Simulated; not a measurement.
# LaGa2 and ThGa2: one element swapped

```yaml
crystal:
  lattice:
    - [4.31636, 0.00000, 0.00000]
    - [-2.15818, 3.73808, 0.00000]
    - [0.00000, 0.00000, 4.26336]
  atoms:
    - { symbol: La, position: [0.00000, 0.00000, 0.00000] }
    - { symbol: Ga, position: [0.33330, 0.66670, 0.50000] }
    - { symbol: Ga, position: [0.66660, 0.33330, 0.50000] }
```

Computed with plane-wave PAW DFT: r2SCAN, 500 eV cutoff, 9×9×8 Γ-centred mesh, fermi-dirac occupations of width 0.088 eV. Spin: none. Single points at fixed atoms.

Now every La is replaced by Th on the same fractional sites, and the cell goes from 22.93 to 21.62 Å³ an atom (a = 4.214 Å, b = 4.214 Å, c = 4.218 Å, α = 90.00°, β = 90.00°, γ = 120.00°; 9×9×8 Γ-centred mesh, fermi-dirac occupations of width 0.100 eV).

Task: What changes?

Result: The runs give:

```json
{"quantity": "pressure (GPa)", "LaGa2": "2.6", "ThGa2": "2.7"}
{"quantity": "formation energy (eV/atom)", "LaGa2": "-0.799", "ThGa2": "-0.728"}
```

Mean Bader charges in e: La +1.43 becomes Th +1.56; Ga -0.72 → -0.78. Th is more electronegative than La (Pauling 1.30 against 1.10) and has 1 outer electron more; its site ends 0.13 e more positive; the Ga atoms balance it. Neither shows a clear gap on its mesh.

Origins: LaGa2, a known structure type with other elements put in, at an estimated volume; ThGa2, a database entry at a slightly scaled volume. An invented cell need not be a known compound.

Caveats: atoms and cells are not relaxed; pressure is positive in compression; a dash marks a value that doesn't apply or isn't given.

Run times: of two timed runs behind this (inputs of 3 atoms), the shorter took 21 s of wall time and the longer 22 s, on one thread (processor not recorded). The program was a development build.
